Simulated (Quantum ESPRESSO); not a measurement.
# SiO2: zone-centre phonons and dielectric response under several settings

```
Si O
1.0
     4.23317    0.00000    0.00000
     0.00000    4.23317    0.00000
     0.00000    0.00000    2.69349
Si O
2 4
Direct
  0.00000 0.00000 0.00000
  0.50000 0.50000 0.50000
  0.80684 0.19316 0.50000
  0.30684 0.30684 0.00000
  0.19316 0.80684 0.50000
  0.69316 0.69316 0.00000
```

The cell comes from a database or a generator and needn't be the stable form of this composition.

All runs used Quantum ESPRESSO 7.5; k mesh 4 × 4 × 6, shifted; relaxed cell; no spin polarisation; cutoff 612 eV; occupations smeared at first, fixed for the response.

| level | potentials | volume (Å³/atom) | pressure (GPa) | lowest optical mode without the field (cm⁻¹) | highest optical mode without the field (cm⁻¹) | highest mode with the field (cm⁻¹) | ε∞ (mean) | ε0 (mean) | Born charge of atom 1 (e) |
| --- | --- | --- | --- | --- | --- | --- | --- | --- | --- |
| PBE | GBRV 1.5 PBE | ? | 0.0 | ? | ? | ? | ? | ? | ? |
| LDA | GBRV 1.5 LDA | 7.67 | 0.1 | 218 | 947 | 1049 | 3.43 | 10.4 | 3.90 |

Problem. What stands in the row left open?

Solution. Volume 8.05 Å³/atom; lowest optical mode without the field 222 cm⁻¹; highest optical mode without the field 905 cm⁻¹; highest mode with the field 1017 cm⁻¹; ε∞ 3.47; ε0 11.9; Born charge of atom 1 3.94 e.

Wall times: LDA phonon run, 12 min; PBE phonon run, 13 min. They ran on one thread of Intel Xeon at 2.5 GHz (Skylake/Cascade Lake). The times give a sense of scale, and aren't a controlled comparison. The hosts were shared with other jobs, which can slow a run.
